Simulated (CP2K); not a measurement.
# NbH2 (Fm-3m) in CP2K: reference runs

Reference runs on NbH2: the cell as given and a disturbed copy.

Everything below comes from runs of CP2K 2026.2. Logs are shortened: lines on timing, memory, paths and dates and some standing lists are left out, and cuts for length are marked.

## Step 1: The crystal as given

The structure is cubic, space group Fm-3m (No. 225). The conventional cell has a = 4.563 Å, b = 4.563 Å, c = 4.563 Å, α = 90.00°, β = 90.00°, γ = 90.00°. Around Nb (site symmetry m-3m) lie 8 H at 1.98 Å. Around H (site symmetry -43m) lie 4 Nb at 1.98 Å.

## Step 2: Single point, PBE

nbh2_scf.inp reads:

```
&GLOBAL
  PROJECT nbh2_scf
  RUN_TYPE ENERGY_FORCE
  PRINT_LEVEL LOW
&END GLOBAL
&FORCE_EVAL
  METHOD QS
  STRESS_TENSOR ANALYTICAL
  &DFT
    BASIS_SET_FILE_NAME BASIS_MOLOPT_UZH
    POTENTIAL_FILE_NAME POTENTIAL_UZH
    &MGRID
      CUTOFF 550
      REL_CUTOFF 60
      NGRIDS 5
    &END MGRID
    &QS
      METHOD GPW
      EPS_DEFAULT 1.0E-10
    &END QS
    &KPOINTS
      SCHEME MONKHORST-PACK 10 10 10
      GAMMA_CENTERED T
      SYMMETRY T
      SYMMETRY_BACKEND SPGLIB
    &END KPOINTS
    &SCF
      SCF_GUESS ATOMIC
      EPS_SCF 1.0E-6
      MAX_SCF 100
      ADDED_MOS 15
      CHOLESKY OFF
      EPS_EIGVAL 1.0E-7
      &DIAGONALIZATION ON
        ALGORITHM STANDARD
      &END DIAGONALIZATION
      &MIXING ON
        METHOD BROYDEN_MIXING
        ALPHA 0.4
        BETA 1.5
        NBUFFER 8
      &END MIXING
      &SMEAR ON
        METHOD FERMI_DIRAC
        ELECTRONIC_TEMPERATURE [K] 580.226
      &END SMEAR
    &END SCF
    &XC
      &XC_FUNCTIONAL
        &GGA_X_PBE
        &END GGA_X_PBE
        &GGA_C_PBE
        &END GGA_C_PBE
      &END XC_FUNCTIONAL
    &END XC
    &PRINT
      &KPOINTS ON
      &END KPOINTS
      &MULLIKEN ON
      &END MULLIKEN
      &MO ON
        ENERGIES T
        OCCUPATION_NUMBERS T
        &EACH
          QS_SCF 0
        &END EACH
        ADD_LAST NUMERIC
      &END MO
      &LOWDIN ON
      &END LOWDIN
      &HIRSHFELD ON
        SHAPE_FUNCTION DENSITY
      &END HIRSHFELD
    &END PRINT
  &END DFT
  &SUBSYS
    &CELL
      A 3.2265282426 0.0000000000 0.0000000000
      B 1.6132641213 2.7942554241 0.0000000000
      C 1.6132641213 0.9314184747 2.6344492783
      PERIODIC XYZ
    &END CELL
    &COORD
      SCALED
      Nb  0.0000000000 0.0000000000 0.0000000000
      H   0.7500000000 0.7500000000 0.7500000000
      H   0.2500000000 0.2500000000 0.2500000000
    &END COORD
    &KIND Nb
      BASIS_SET TZVP-MOLOPT-PBE-GTH-q13
      POTENTIAL GTH-PBE-q13
    &END KIND
    &KIND H
      BASIS_SET TZVP-MOLOPT-PBE-GTH-q1
      POTENTIAL GTH-PBE-q1
    &END KIND
    &PRINT
      &ATOMIC_COORDINATES ON
      &END ATOMIC_COORDINATES
      &CELL ON
      &END CELL
      &SYMMETRY ON
      &END SYMMETRY
    &END PRINT
  &END SUBSYS
  &PRINT
    &FORCES ON
    &END FORCES
    &STRESS_TENSOR ON
    &END STRESS_TENSOR
  &END PRINT
&END FORCE_EVAL
```

Potentials or basis: POTENTIAL_UZH Nb GTH-PBE-q13, H GTH-PBE-q1; TZVP-MOLOPT-PBE-GTH basis.

Run with:

```sh
$ OMP_NUM_THREADS=1 cp2k.psmp -i nbh2_scf.inp -o nbh2_scf.out
```

nbh2_scf.out:

```text

 CP2K| version string:                                       CP2K version 2026.2
 CP2K| Input file name                                              nbh2_scf.inp

 GLOBAL| Force Environment number                                              1
 GLOBAL| Basis set file name                                    BASIS_MOLOPT_UZH
 GLOBAL| Potential file name                                       POTENTIAL_UZH
 GLOBAL| MM Potential file name                                     MM_POTENTIAL
 GLOBAL| Coordinate file name                                      __STD_INPUT__
 GLOBAL| Method name                                                        CP2K
 GLOBAL| Project name                                                   nbh2_scf
 GLOBAL| Run type                                                   ENERGY_FORCE
 GLOBAL| FFT library                                                       FFTW3
[... 8 lines left out ...]
 GLOBAL| CPU model name                                                  UNKNOWN

 CELL| Volume [angstrom^3]:                                            23.751520
 CELL| Vector a [angstrom]:       3.227     0.000     0.000   |a| =     3.226528
 CELL| Vector b [angstrom]:       1.613     2.794     0.000   |b| =     3.226528
 CELL| Vector c [angstrom]:       1.613     0.931     2.634   |c| =     3.226528
 CELL| Angle (b,c), alpha [degree]:                                    60.000000
 CELL| Angle (a,c), beta  [degree]:                                    60.000000
 CELL| Angle (a,b), gamma [degree]:                                    60.000000
 CELL| Numerically orthorhombic:                                              NO
 CELL| Periodicity                                                           XYZ

 CELL_REF| Volume [angstrom^3]:                                        23.751520
 CELL_REF| Vector a [angstrom     3.227     0.000     0.000   |a| =     3.226528
 CELL_REF| Vector b [angstrom     1.613     2.794     0.000   |b| =     3.226528
 CELL_REF| Vector c [angstrom     1.613     0.931     2.634   |c| =     3.226528
 CELL_REF| Angle (b,c), alpha [degree]:                                60.000000
 CELL_REF| Angle (a,c), beta  [degree]:                                60.000000
 CELL_REF| Angle (a,b), gamma [degree]:                                60.000000
 CELL_REF| Numerically orthorhombic:                                          NO
 CELL_REF| Periodicity                                                       XYZ

[... 9 lines left out ...]

  Total number of            - Atomic kinds:                                   2
                             - Atoms:                                          3
                             - Shell sets:                                     3
                             - Shells:                                        19
                             - Primitive Cartesian functions:                 16
                             - Cartesian basis functions:                     53
                             - Spherical basis functions:                     47

  Maximum angular momentum of- Orbital basis functions:                        3
                             - Local part of the GTH pseudopotential:          2
                             - Non-local part of the GTH pseudopotential:      4

[... 128 lines left out ...]
  Self energy of the core charge distribution:               -106.01668718722699
  Core Hamiltonian energy:                                     24.51841608773048
  Hartree energy:                                              31.27950013486733
  Exchange-correlation energy:                                 -7.59576784248144
  Electronic entropic energy:                                  -0.00018640795526
  Fermi energy:                                                 0.45650040165701

  Total energy:                                               -57.81472521507862
  Total energy (extrapolated to T->0):                        -57.81463201110099

 MO| EIGENVALUES AND OCCUPATION NUMBERS FOR K POINT 1
 MO|
 MO|  Index      Eigenvalue [a.u.]        Eigenvalue [eV]             Occupation
 MO|      1              -1.575876             -42.881760               2.000000
 MO|      2              -0.713400             -19.412590               2.000000
 MO|      3              -0.692575             -18.845912               2.000000
 MO|      4              -0.692575             -18.845911               2.000000
 MO|      5               0.144887               3.942581               2.000000
 MO|      6               0.266115               7.241345               2.000000
[... 392 lines left out ...]
 MO|     22               1.671684              45.488840               0.000000
 MO|     23               1.825296              49.668818               0.000000
 MO| Sum:                                                              14.000000
 MO| E(Fermi):            0.456500 a.u.         12.422008 eV

 [... the levels of further k-points ...]

 !-----------------------------------------------------------------------------!
                     Mulliken Population Analysis

 #  Atom  Element  Kind  Atomic population                           Net charge
       1     Nb       1         12.253929                              0.746071
       2     H        2          1.373035                             -0.373035
       3     H        2          1.373036                             -0.373036
 # Total charge                             15.000000                 -0.000000

 !-----------------------------------------------------------------------------!

 !-----------------------------------------------------------------------------!
                           Hirshfeld Charges

  #Atom  Element  Kind  Ref Charge     Population                    Net charge
      1       Nb     1      13.000         12.699                         0.301
      2       H      2       1.000          1.150                        -0.150
      3       H      2       1.000          1.150                        -0.150

  Total Charge                                                           -0.000
 !-----------------------------------------------------------------------------!

 LOWDIN POPULATION ANALYSIS

 #  Atom  Element  Kind  Atomic population                           Net charge
       1     Nb       1         13.125971                             -0.125971
       2     H        2          0.937015                              0.062985
       3     H        2          0.937015                              0.062985
 # Total charge                             15.000000                 -0.000000

 ENERGY| Total FORCE_EVAL ( QS ) energy [hartree]            -57.814725021576429

 FORCES| Atomic forces [hartree/bohr]
 FORCES|   Atom     x               y               z               |f|
 FORCES|      1  1.41368865E-13 -2.05692706E-14 -2.38118506E-13   2.77684486E-13
 FORCES|      2 -5.50557984E-10 -3.66112302E-10 -1.06691913E-10   6.69727912E-10
 FORCES|      3  5.50560433E-10  3.66103909E-10  1.06697681E-10   6.69726256E-10
 FORCES| Sum     1.43817875E-13 -2.89616245E-14 -2.32351186E-13
 FORCES| Total atomic force                                       2.74789793E-13

 STRESS| Analytical stress tensor [bar]
 STRESS|                        x                   y                   z
 STRESS|      x        1.15959814312E+04   9.39768733067E-03   1.12466523767E-02
 STRESS|      y        9.39768733067E-03   1.15959661092E+04   1.63175816996E-02
 STRESS|      z        1.12466523767E-02   1.63175816996E-02   1.15959213076E+04
 STRESS| 1/3 Trace                                             1.15959562826E+04
 STRESS| Determinant                                           1.55926420113E+12

 STRESS| Eigenvectors and eigenvalues of the analytical stress tensor [bar]
 STRESS|                        1                   2                   3
 STRESS| Eigenvalues   1.15959150425E+04   1.15959634254E+04   1.15959903800E+04
 STRESS|      x          -0.121346509841     -0.539304604323      0.833322007573
 STRESS|      y          -0.281792895108      0.823701899075      0.492044658266
 STRESS|      z           0.951770869914      0.175116319105      0.251925556399
```

Wall time 94 s (1 thread of Arm Neoverse V1, shared host); peak memory 0.31 GiB.

What came out:

- Free energy: -1573.2187 eV
- Pressure: 1.2 GPa
- Band gap on the k mesh: none (metal or under the smearing width)
- Mulliken charges: Nb +0.75; H -0.37 e
- Hirshfeld charges: Nb +0.30; H -0.15 e

Levels at points of the mesh, in eV from the Fermi level:
| k point | band 6 | band 7 | band 8 | band 9 | band 10 | band 11 |
| --- | --- | --- | --- | --- | --- | --- |
| (0.00, 0.00, 0.00) | -1.35 | -1.35 | -1.35 | -1.28 | 1.29 | 1.29 |
| (0.00, 0.00, 0.50) | -4.91 | -1.20 | -1.20 | 2.66 | 2.66 | 5.24 |
| (0.00, 0.50, 0.50) | -4.99 | -4.33 | 2.82 | 2.91 | 2.91 | 7.75 |

Caveat: Mulliken charges move with the basis; the basis of atomic orbitals isn't converged, which shifts pressures, moduli and gaps.

(Part 1 of 2 ends here.)
